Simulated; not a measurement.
# How far is PAW off for TlF?

```
Tl F
1.0
     3.78283    0.00000    0.00000
     0.00000    3.78283    0.00000
     0.00000    0.00000    6.12312
Tl F
2 2
Direct
  0.50000 0.00000 0.25390
  0.00000 0.50000 0.74610
  0.50000 0.00000 0.85740
  0.00000 0.50000 0.14260
```

Atom numbers follow the list: Tl1, Tl2, F3, F4.

The conventional cell has a = 3.783 Å, b = 3.783 Å, c = 6.123 Å, α = 90.00°, β = 90.00°, γ = 90.00°. Tl (atom 1) has 5 F at 2.43 to 2.76 Å as nearest neighbours. Around F (atom 3) lie 5 Tl at 2.43 to 2.76 Å.

The cell comes from COD entry 1520825, which wasn't checked; take it as a given geometry.

No spin–orbit coupling, which matters for the heavy atoms here.

Methods: DFT, LDA, PAW with the program's default frozen-core files, scalar-relativistic; DFT, LDA, all-electron PAW with datasets made for the crystal, scalar-relativistic; DFT, LDA, all-electron LAPW, scalar-relativistic.

For PAW: a Γ-centred 7×7×5 k mesh, Fermi–Dirac smearing of 0.03 eV, cutoff 420 eV, no spin polarisation; the PAW files were made with PBE, and the program remakes their frozen cores for this functional. The crystal-made all-electron datasets (AE datasets) take a cutoff of 280 eV at this cell. LAPW targets a basis error of 0.5 meV/atom. The runs share mesh, smearing and spin set-up. Plane-wave (PAW) pressures include the program's estimate of the Pulay term.

Stress and pressure are positive in compression.

Levels count from the top of the valence band.

```
                      quantity     PAW  AE datasets    LAPW
                pressure (GPa)   -3.94        -3.94   -3.94
               stress xx (GPa)   -4.23        -4.24   -4.24
               stress zz (GPa)   -3.35        -3.34   -3.34
        force on Tl1, z (eV/Å)  -0.334       -0.334  -0.334
         force on F3, z (eV/Å)   0.011        0.011   0.011
                 band gap (eV)   2.798        2.791   2.793
highest filled level at A (eV)  -0.406       -0.406  -0.406
  lowest empty level at A (eV)   4.062        4.060   4.060
highest filled level at Z (eV)  -0.838       -0.839  -0.839
  lowest empty level at Z (eV)   4.774        4.772   4.772
highest filled level at X (eV)  -0.302       -0.303  -0.303
  lowest empty level at X (eV)   4.001        3.997   3.997
```

PAW's pressure differs from the LAPW value by about 0.01 GPa or less. Datasets made for the crystal and LAPW share parts of one code, so their agreement isn't an independent check.

Run times: 3 timed runs behind this (inputs of 4 atoms) took 31 s to 2.3 min of wall time each, on one thread of Arm Neoverse V1. Launch command: `dft run input.yaml --threads 1 --pin off --max-ram 4096MiB --backend cpu --events-out ev --progress --plain --runs-dir out`. The hosts were shared with other jobs. The program was a development build.
